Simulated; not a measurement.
# Ga2O3 (P1): further runs

Aim: see how the results for Ga2O3 move with the level of theory and the settings. Levels: PBE, r2SCAN. Tasks: single point, relaxation of cell and atoms.

Program: an electronic-structure code. These are calculated values, not measurements. Logs are shortened: lines on timing, memory, paths and dates and some standing lists are left out, and cuts for length are marked.

### Step 1. The crystal as given

The typed cell holds 10 atoms: a = 5.194 Å, b = 5.408 Å, c = 5.506 Å, α = 56.08°, β = 53.68°, γ = 54.68°.

### Step 2. Single point, PBE

Contents of input.yaml:

```yaml
crystal:
  lattice:
    - [2.31792125, 1.25812645, 4.47426622]
    - [-2.55099343, 1.42869694, 4.54915012]
    - [0.0311823, -3.00436059, 4.61370793]
  atoms:
    - { symbol: Ga, position: [0.35532441, 0.35765176, 0.35486328] }
    - { symbol: Ga, position: [0.14258232, 0.14427422, 0.14809317] }
    - { symbol: Ga, position: [0.64684635, 0.64193288, 0.64522376] }
    - { symbol: Ga, position: [0.85928943, 0.85230765, 0.85449679] }
    - { symbol: O, position: [0.55159001, 0.94817659, 0.25058366] }
    - { symbol: O, position: [0.2498911, 0.55249629, 0.94857095] }
    - { symbol: O, position: [0.94469321, 0.25448621, 0.54970061] }
    - { symbol: O, position: [0.44761172, 0.05485042, 0.74694518] }
    - { symbol: O, position: [0.74921867, 0.44349733, 0.05594139] }
    - { symbol: O, position: [0.05295279, 0.75032667, 0.44558121] }
hamiltonian:
  xc: pbe
  pseudopotentials: { kind: paw }
kpoints:
  mp_grid: { grid: [7, 7, 6] }
scf:
  occupations: { method: fermi_dirac, width: 0.05 }
basis:
  ecutwfc: "300 eV"
output:
  forces: true
  stress: true
  eigenvalues: true
```

Potentials or basis: built-in PAW.

On the command line:

```
$ dft run input.yaml --threads 4 --pin off --max-ram 11264MiB --backend cpu --events-out ev --progress --plain --runs-dir out
```

Standard output:

```text
Warning: basis.ecutwfc = 300 eV is below the records' recommended 420 eV, and the density's cutoff is lower with it unless basis.ecutrho_ratio is high enough to keep the records' density cutoff: compare with a run at a higher cutoff
Warning: RAYON_NUM_THREADS=4 ignored (pool sized by the plan → 4); use --threads N
Engine: dft, aarch64-unknown-linux-gnu
Pseudopotentials: kind: paw
Pseudopotential: Ga, paw, valence charge 13, recommended cutoff 420 eV (normal), Ga.paw
Pseudopotential: O, paw, valence charge 6, recommended cutoff 420 eV (normal), O.paw
Functional definition: PBE
  parameter kappa = 0.804
  parameter beta = 0.06672455060314922
  exchange = pbe_x(kappa = kappa, mu = beta*pi^2/3)
  correlation = pbe_c(beta = beta)
Crystal: 10 atoms, lattice volume = 96.036 Å³
Basis set: ecut = 300 eV, 1135 PW (Γ), exchange–correlation on 60×64×64 points (8 copies of the dense FFT grid, shifted against one another)
Bands: 54, of which v1, the nominal top of the filled ones, is band 44 counted from 1 (43 counted from 0)
Symmetry: 1 space group operations
Space group: P1 (ITA 1), of the structure as read, at distance tolerance 4.6e-5 Å
k-points: 148 of 294 (time reversal used)
Non-local potential: Ga, projectors of the file, l = 0: 2, l = 1: 2, l = 2: 3, l = 3: 1
Non-local potential: O, projectors of the file, l = 0: 2, l = 1: 2, l = 2: 1
PAW form: soft (Blöchl's): semilocal exchange-correlation on the pseudo side does not see the compensation charge
PAW one-centre angular grid: Ga, 590 points (default); XC on 64 Gauss nodes
PAW one-centre angular grid: O, 110 points (default); XC on 64 Gauss nodes
Initial density: superposition of atomic densities (neutral atoms: chi_scale 0, normalization atom), corrected by the library's trained network
Initial wavefunctions: pseudopotential atomic-orbital guess
Functional: x = pbe(κ = 0.804, μ = 0.2195149727645171), c = pbe(β = 0.06672455060314922)
SCF iter   1: F=—  HF=-18536.215507 eV  |F-HF|=—  |Δ(HF+E_count)|=         —  Δρ=2.02e-2  dr2=9.78e-2  ethr=1.77e-3  ⟨swp⟩=6.2  Hψ=28873  notcnv=0  defer=75
preconditioner: auto → Resta (q_TF=auto, 2.689 Å⁻¹)  ε∞=4.8  [insulator: Δε(μ)=2.565 eV  Ē_g=18.224 eV  σ=0.050 eV  W_gap=1.00  n_scr=26 (ndim 8)  ℏωp=35.5 eV  f_vac=0.017  D(μ)=0.00/eV (n_scr^D=0)  ε∞_Penn≈4.8]
SCF iter   2: F=—  HF=-18536.193270 eV  |F-HF|=—  |Δ(HF+E_count)|=   2.22e-2  Δρ=8.40e-3  dr2=1.32e-2  ethr=1.11e-4  ⟨swp⟩=2.1  Hψ=16516  notcnv=0  defer=663
SCF iter   3: F=—  HF=-18536.201662 eV  |F-HF|=—  |Δ(HF+E_count)|=   8.39e-3  Δρ=3.43e-3  dr2=2.64e-3  ethr=1.49e-5  ⟨swp⟩=1.0  Hψ=7329  notcnv=0  defer=367
automatic band count: iteration 3 solves 52 bands in place of 54: the levels show a gap, and the empty bands left out lie too high to hold charge; the band table lists the bands solved (type scf.n_extra_bands for more)
SCF iter   4: F=—  HF=-18536.203080 eV  |F-HF|=—  |Δ(HF+E_count)|=   1.42e-3  Δρ=3.23e-4  dr2=9.02e-5  ethr=3.00e-6  ⟨swp⟩=2.1  Hψ=9719  notcnv=0  defer=367
SCF iter   5: F=—  HF=-18536.203030 eV  |F-HF|=—  |Δ(HF+E_count)|=   4.97e-5  Δρ=1.17e-4  dr2=1.00e-5  ethr=1.03e-7  ⟨swp⟩=2.0  Hψ=13450  notcnv=0  defer=367
SCF iter   6: F=—  HF=-18536.203036 eV  |F-HF|=—  |Δ(HF+E_count)|=   5.83e-6  Δρ=2.07e-5  dr2=4.17e-7  ethr=1.14e-8  ⟨swp⟩=2.0  Hψ=13512  notcnv=0  defer=367
SCF iter   7: F=—  HF=-18536.203036 eV  |F-HF|=—  |Δ(HF+E_count)|=   2.63e-7  Δρ=1.09e-5  dr2=1.09e-7  ethr=1.14e-10  ⟨swp⟩=8.7  Hψ=30009  notcnv=0
SCF iter   8: F=-18536.203036 eV  HF=-18536.203036 eV  |F-HF|=3.65e-8  |Δ(HF+E_count)|=   3.03e-8  Δρ=8.29e-6  dr2=5.65e-8  ethr=1.14e-10  ⟨swp⟩=4.4  Hψ=24746  notcnv=0
SCF 1 converged in 8 iterations: F = -18536.203036 eV  dr2 = 5.65e-8
SCF converged after 8 iterations
Free energy (F): -18536.203036 eV
Harris-Foulkes:  -18536.203036 eV  (|F-HF|=3.65e-8)
Internal energy: -18536.203036 eV  (E = F + TS)
E sigma→0 (E₀):  -18536.203036 eV
Fermi energy:    10.832662 eV
--- Per-component energies (eV) ---
  E_band       = 10.961705
  E_kinetic    = 1544.549692
  E_local      = -8517.787218  (includes V_loc(G=0)·N_el)
  E_nonlocal   = 2019.539177
  E_hartree    = 3855.935982
  E_xc         = -719.248960
  E_vxc        = -799.398889  (∫ρ·V_xc dr)
  E_paw        = -8951.804143  (= ΣΔE_a)
  E_vpaw       = -1947.860590  (= ΣTr[D̂ρ^β])
  E_aug_tail   = 0.050428  (compensation charges beyond the density's cutoff)
  E_ewald      = -7767.437994
  E_smearing   = -0.000000  (= −TS)
  E_closure    = 0.000000  (closes the sum)
  Σ components = -18536.203036   (vs F -18536.203036, Δ=0.00e0)
--- Forces (eV/Å), atoms counted from 1 ---
  atom   1  Ga     0.53046967    -0.88927868    -0.47747839
  atom   2  Ga     0.27142260     0.02545866     0.18877365
  atom   3  Ga    -0.81495893     0.62529616     0.29557500
  atom   4  Ga    -0.48300086     0.20464142    -0.21544956
  atom   5  O      0.19014045     0.11605778     0.02381784
  atom   6  O      0.04611585    -0.44617648    -0.15343206
  atom   7  O      0.28582173    -0.15735681    -0.23297247
  atom   8  O     -0.01520393    -0.32087198     0.00143665
  atom   9  O     -0.03801329     1.01741110     0.30648551
  atom  10  O      0.02720014    -0.17518576     0.26324220
  max |Σ_I F_I| component: 6.57e-6 eV/Å
--- Stress (GPa, compression-positive) ---
       19.095442      10.191804       3.906985
       10.191804       9.767349       5.962877
        3.906985       5.962877       5.160871
  P = ⅓ Tr σ = 11.3412 GPa (113.412 kbar)
--- Band table (eV; the first three rows and the last of 148) ---
  k-point 0: bands = ["-9.8530", "-8.0044", "-7.9864", "-7.9542", "-7.6224", "-7.5288", "-3.6309", "-3.5414", "-3.5190", "-3.4782", "-3.4162", "-3.3840", "-3.3757", "-3.3310", "-3.3064", "-3.3002", "-3.2451", "-3.2320", "-3.2050", "-3.1792", "-3.1551", "-3.1176", "-2.9465", "-2.8832", "-2.3690", "-2.2164", "1.9440", "2.8447", "3.9553", "4.0570", "5.0293", "5.2552", "5.6876", "5.8116", "5.9951", "8.0711", "8.3170", "8.5437", "8.7311", "8.8258", "8.9145", "8.9589", "9.2366", "9.2886", "12.0853", "15.9681", "16.1925", "18.3683", "18.7951", "19.5823", "19.7128", "20.0584"]
  k-point 1: bands = ["-9.7363", "-8.1221", "-7.9894", "-7.9555", "-7.6464", "-7.5449", "-3.6093", "-3.5341", "-3.5065", "-3.4676", "-3.4177", "-3.3975", "-3.3611", "-3.3302", "-3.3067", "-3.2985", "-3.2577", "-3.2433", "-3.2107", "-3.1770", "-3.1398", "-3.0957", "-2.9535", "-2.9089", "-2.4640", "-2.2755", "2.0975", "2.8223", "3.6154", "4.5095", "4.7131", "5.5101", "5.8958", "6.3097", "6.5773", "7.4295", "8.0459", "8.2818", "8.4087", "8.7025", "8.7822", "8.8883", "9.2123", "9.2742", "12.9128", "15.9179", "16.5103", "17.9756", "18.5444", "18.9874", "19.8332", "20.4001"]
  k-point 2: bands = ["-9.4098", "-8.4665", "-7.9900", "-7.9594", "-7.6832", "-7.5780", "-3.5629", "-3.5125", "-3.4737", "-3.4452", "-3.4211", "-3.4060", "-3.3521", "-3.3355", "-3.3153", "-3.3022", "-3.2599", "-3.2565", "-3.2221", "-3.1744", "-3.1412", "-3.0597", "-2.9682", "-2.8908", "-2.6265", "-2.4395", "2.4310", "3.0805", "3.1569", "4.5846", "5.2086", "5.9771", "6.0605", "6.6007", "7.2125", "7.2868", "7.4764", "7.6470", "8.1752", "8.3946", "8.5712", "8.6046", "9.1712", "9.2876", "14.3949", "15.7923", "16.4562", "17.1286", "18.4564", "18.8737", "19.9748", "20.7128"]
  k-point 147: bands = ["-8.8710", "-8.6388", "-8.1662", "-7.9998", "-7.8950", "-7.6132", "-3.5396", "-3.5161", "-3.4724", "-3.4327", "-3.4215", "-3.4061", "-3.3866", "-3.3751", "-3.3093", "-3.3057", "-3.2855", "-3.2607", "-3.1974", "-3.1706", "-3.1459", "-3.1291", "-2.9814", "-2.9093", "-2.6525", "-2.4398", "2.5748", "2.9174", "3.8353", "4.3327", "5.3644", "5.5834", "6.3812", "6.6953", "7.1029", "7.3634", "7.5382", "7.8355", "8.2235", "8.3287", "8.4350", "8.8456", "8.9444", "8.9827", "15.5191", "15.7218", "16.3952", "16.5820", "18.5629", "19.3071", "19.6818", "20.4236"]
```

Run time: 11 s. Hardware: 4 threads of Arm Neoverse V2, shared host; peak memory 0.61 GiB.

What came out:

```yaml
Free_energy: -18536.2030 eV
Pressure: 11.3 GPa
Largest_force: 1.140 eV/Å
Band_gap_on_the_k_mesh: 2.61 eV, indirect (least direct gap 2.80 eV)
```

Forces on the atoms (eV/Å):
```
Ga   0.530 -0.889 -0.477
Ga   0.271  0.025  0.189
Ga  -0.815  0.625  0.296
Ga  -0.483  0.205 -0.215
O    0.190  0.116  0.024
O    0.046 -0.446 -0.153
O    0.286 -0.157 -0.233
O   -0.015 -0.321  0.001
O   -0.038  1.017  0.306
O    0.027 -0.175  0.263
```

Stress tensor (GPa, compression positive):
```
19.10 10.19  3.91
10.19  9.77  5.96
 3.91  5.96  5.16
```

Caveat: odd divisions of the mesh miss points on the zone boundary, where band edges often lie, so the gap on the mesh can be too wide; the pressure holds a Pulay correction of +33.2 GPa for the finite cutoff; forces of over 1 eV/Å show positions far from the minimum, so gaps and moduli don't describe the material at rest; the cutoff lies under the one recommended for these potentials.

### Step 3. Single point, PBE

input.yaml, as its differences from that of step 2:

```diff
@@ -20,7 +20,5 @@
 kpoints:
-  mp_grid: { grid: [7, 7, 6] }
+  mp_grid: { grid: [5, 5, 5] }
 scf:
   occupations: { method: fermi_dirac, width: 0.05 }
-basis:
-  ecutwfc: "300 eV"
 output:
@@ -29 +27,5 @@
   eigenvalues: true
+  write_density: true
+  write_potential: true
+  elf: true
+  volumetric_format: npy
```

Potentials or basis: built-in PAW.

On the command line:

```
$ dft run input.yaml --threads 4 --pin off --max-ram 11264MiB --backend cpu --events-out ev --progress --plain --runs-dir out
```

Standard output:

```text
Warning: RAYON_NUM_THREADS=4 ignored (pool sized by the plan → 4); use --threads N
[... 73 lines left out ...]
  k-point 1: bands = ["-9.6148", "-8.0848", "-7.8938", "-7.8622", "-7.5606", "-7.4571", "-3.4536", "-3.3811", "-3.3501", "-3.3116", "-3.2644", "-3.2440", "-3.2009", "-3.1739", "-3.1509", "-3.1431", "-3.1015", "-3.0886", "-3.0538", "-3.0162", "-2.9783", "-2.9228", "-2.8059", "-2.7528", "-2.3435", "-2.1444", "2.1816", "2.8475", "3.5239", "4.6399", "4.7264", "5.5458", "6.0631", "6.4740", "6.7435", "7.2403", "7.9305", "8.1724", "8.3318", "8.6962", "8.7625", "8.8398", "9.2245", "9.2795", "13.2510", "15.9091", "16.6166", "17.8461", "18.4607", "18.9211", "19.9617", "20.4607", "20.9395", "21.1708"]
  k-point 2: bands = ["-9.1597", "-8.5666", "-7.8941", "-7.8678", "-7.5997", "-7.4945", "-3.3992", "-3.3568", "-3.3006", "-3.2856", "-3.2671", "-3.2534", "-3.2109", "-3.1981", "-3.1558", "-3.1425", "-3.1069", "-3.0946", "-3.0580", "-3.0130", "-2.9833", "-2.9476", "-2.7720", "-2.7127", "-2.5097", "-2.3661", "2.5526", "2.9689", "3.4234", "4.4623", "5.4438", "5.8704", "6.2493", "6.4924", "7.0121", "7.5691", "7.6651", "7.8155", "8.0688", "8.1940", "8.4394", "8.4938", "9.1570", "9.2854", "15.0185", "15.8157", "16.2091", "16.7315", "18.6551", "19.1311", "19.6751", "20.6505", "20.7430", "21.4314"]
  k-point 62: bands = ["-8.7650", "-8.5732", "-8.0729", "-7.9201", "-7.8020", "-7.5257", "-3.3919", "-3.3660", "-3.3304", "-3.2852", "-3.2684", "-3.2546", "-3.2362", "-3.2192", "-3.1675", "-3.1478", "-3.1229", "-3.1004", "-3.0402", "-3.0071", "-2.9847", "-2.9688", "-2.8629", "-2.7954", "-2.4443", "-2.2572", "2.6193", "3.0943", "3.8754", "4.3791", "5.2905", "5.5634", "6.4065", "6.8444", "6.9373", "7.3429", "7.5135", "7.7164", "8.1913", "8.3393", "8.4826", "8.8815", "8.9115", "8.9889", "15.6264", "15.8110", "16.5432", "16.7135", "18.3995", "19.3205", "19.5569", "20.5950", "20.8492", "20.9414"]
```

v_z.tsv:

```text
# z_ang	v_es[eV]	v_tot[eV]
# format = dft-planar-average/11
# xc	pbe
# density_cutoff_ev	1680
# datasets	Ga=:simpson_from_first_knot:soft	O=:simpson_from_first_knot:soft
# lattice	2.317921250	1.258126450	4.474266220
# lattice	-2.550993430	1.428696940	4.549150120
# lattice	0.031182300	-3.004360590	4.613707930
# sites	10
# site	31	-0.077687836	-0.108118240	4.854063081
# site	31	-0.032930112	-0.059414559	1.977534976
# site	31	-0.118108098	-0.207542793	8.791285790
# site	31	-0.155820811	-0.268432389	11.664363734
# site	8	-1.132436271	1.295783301	7.937478016
# site	8	-0.800607891	-1.746104818	8.007897186
# site	8	1.557672746	-0.099371665	7.920662954
# site	8	0.920897125	-1.602575890	5.698443693
# site	8	0.607015482	1.408166996	5.627836953
# site	8	-1.777443761	-0.200075904	5.706055102
0.000000	4.875721e0	-6.618730e0
0.137644	4.992461e0	-6.520096e0
0.275288	5.376280e0	-6.157947e0
0.412932	5.915537e0	-5.618920e0
0.550577	6.304509e0	-5.205723e0
0.688221	6.324788e0	-5.162071e0
[... 32 lines left out ...]
5.230477	5.479262e0	-6.012492e0
5.368122	5.047628e0	-6.444164e0
```

Run time: 11 s. Hardware: 4 threads of Arm Neoverse V2, shared host; peak memory 0.56 GiB.

Results:

```yaml
Free_energy: -18539.2456 eV
Pressure: 12.2 GPa
Largest_force: 0.976 eV/Å
Band_gap_on_the_k_mesh: 2.66 eV, indirect (least direct gap 2.85 eV)
```

Forces in eV/Å, atoms in the order of the input:
```
Ga   0.527 -0.762 -0.304
Ga   0.219  0.036  0.055
Ga  -0.778  0.531  0.140
Ga  -0.414  0.174 -0.075
O    0.334  0.142 -0.008
O   -0.085 -0.170 -0.157
O    0.164 -0.265 -0.179
O   -0.162 -0.336  0.014
O    0.070  0.706  0.286
O    0.125 -0.055  0.227
```

Caveat: odd divisions of the mesh miss points on the zone boundary, where band edges often lie, so the gap on the mesh can be too wide; the pressure holds a Pulay correction of +0.9 GPa for the finite cutoff. A k mesh can miss the band edges.

### Step 4. Relaxation of cell and atoms, r2SCAN

input.yaml, as its differences from that of step 3:

```diff
@@ -17,6 +17,6 @@
 hamiltonian:
-  xc: pbe
+  xc: r2scan
   pseudopotentials: { kind: paw }
 kpoints:
-  mp_grid: { grid: [5, 5, 5] }
+  mp_grid: { grid: [7, 7, 6] }
 scf:
@@ -31 +31,5 @@
   volumetric_format: npy
+relax:
+  f_tol: 0.01
+  max_steps: 40
+  cell: { stress_tol: 0.05 }
```

On the command line:

```
$ dft run input.yaml --threads 4 --pin off --max-ram 11264MiB --backend cpu --events-out ev --progress --plain --runs-dir out
```

Run time: 3.5 min. Hardware: 4 threads of Arm Neoverse V2, shared host; peak memory 1.2 GiB.

The run converged. Its results:

```yaml
Free_energy: -18577.6645 eV
Relaxed_volume: 9.64 Å³/atom
Relaxed_cell: a = 5.325 Å, b = 5.325 Å, c = 5.326 Å, α = 55.81°, β = 55.81°, γ = 55.81°
Space_group_after_relaxing_to_0.05_Å: R-3c (No. 167)
Energy_gained_by_relaxing: 43.5 meV/atom
Ionic_steps: 5
Pressure_after_relaxing: 0.0 GPa
Band_gap_on_the_k_mesh: 3.55 eV, indirect (least direct gap 3.81 eV)
```

Forces in eV/Å, atoms in the order of the input:
```
Ga   0.000  0.000  0.001
Ga   0.000 -0.001  0.001
Ga   0.001  0.000 -0.001
Ga   0.000  0.000  0.000
O    0.001  0.000  0.000
O   -0.001  0.002 -0.001
O   -0.001 -0.001 -0.001
O   -0.002 -0.001  0.000
O    0.002 -0.001  0.000
O   -0.001  0.002  0.000
```

The path:
```tsv
step	energy change (eV)	largest force (eV/Å)	volume (Å³)
1	0.0000	0.9832	96.04
2	-0.3383	0.6853	96.44
3	-0.4338	0.0125	96.39
4	-0.4343	0.0022	96.41
5	-0.4350	0.0022	96.41
```

Final structure:
```xyz
10
Lattice="2.4919 1.4385 4.4803 -2.4927 1.4387 4.4806 -0.0002 -2.8782 4.4808" Properties=species:S:1:pos:R:3 pbc="T T T"
Ga   -0.0004   -0.0004    4.7770
Ga   -0.0001    0.0000    1.9434
Ga   -0.0007   -0.0006    8.6645
Ga   -0.0009   -0.0008   11.4981
O    -0.9796    1.4384    7.8409
O    -0.7572   -1.5678    7.8412
O     1.7350    0.1277    7.8410
O     0.9786   -1.4392    5.6008
O     0.7561    1.5668    5.6005
O    -1.7359   -0.1287    5.6008
```

Levels at points of the mesh, in eV from the valence-band top:
| k point | band 40 | band 41 | band 42 | band 43 | band 44 | band 45 | band 46 | band 47 | band 48 | band 49 |
| --- | --- | --- | --- | --- | --- | --- | --- | --- | --- | --- |
| (0.00, 0.00, 0.00) | -0.31 | -0.31 | -0.31 | -0.25 | -0.25 | 3.55 | 7.53 | 7.68 | 9.80 | 11.12 |
| (0.00, 0.00, -0.50) | -1.19 | -1.00 | -1.00 | -0.16 | -0.16 | 7.23 | 7.23 | 7.57 | 7.57 | 10.79 |

Caveat: odd divisions of the mesh miss points on the zone boundary, where band edges often lie, so the gap on the mesh can be too wide; the plane-wave basis is chosen anew once the cell has moved, so the energies of steps on either side of that aren't comparable; the PAW data sets come from PBE, with cores solved anew for the run's functional, which leaves a small shift of forces and pressure. A k mesh can miss the band edges.

### Step 5. Summary

| task | level | cell | k mesh | cutoff (eV) | gap on the mesh (eV) | pressure (GPa) | largest force (eV/Å) |
| --- | --- | --- | --- | --- | --- | --- | --- |
| single point | PBE | as given | 7 × 7 × 6 | 300 | 2.61 | 11.3 | 1.14 |
| single point | PBE | as given | 5 × 5 × 5 | 420 | 2.66 | 12.2 | 0.98 |
| relaxation of cell and atoms | r2SCAN | relaxed | 7 × 7 × 6 | 500 | 3.55 | 0.0 | - |

Alike in all rows: potentials or basis built-in PAW; no spin polarisation; smearing fermi-dirac 0.05 eV.

Caveats: odd divisions of the mesh miss points on the zone boundary, where band edges often lie, so the gap on the mesh can be too wide; the pressure holds a Pulay correction of +33.2 GPa for the finite cutoff (some runs); forces of over 1 eV/Å show positions far from the minimum, so gaps and moduli don't describe the material at rest (some runs); the cutoff lies under the one recommended for these potentials (some runs); the plane-wave basis is chosen anew once the cell has moved, so the energies of steps on either side of that aren't comparable (some runs); the PAW data sets come from PBE, with cores solved anew for the run's functional, which leaves a small shift of forces and pressure (some runs).

Total energies depend on the potentials used, so only differences within one code and one set of settings carry meaning.
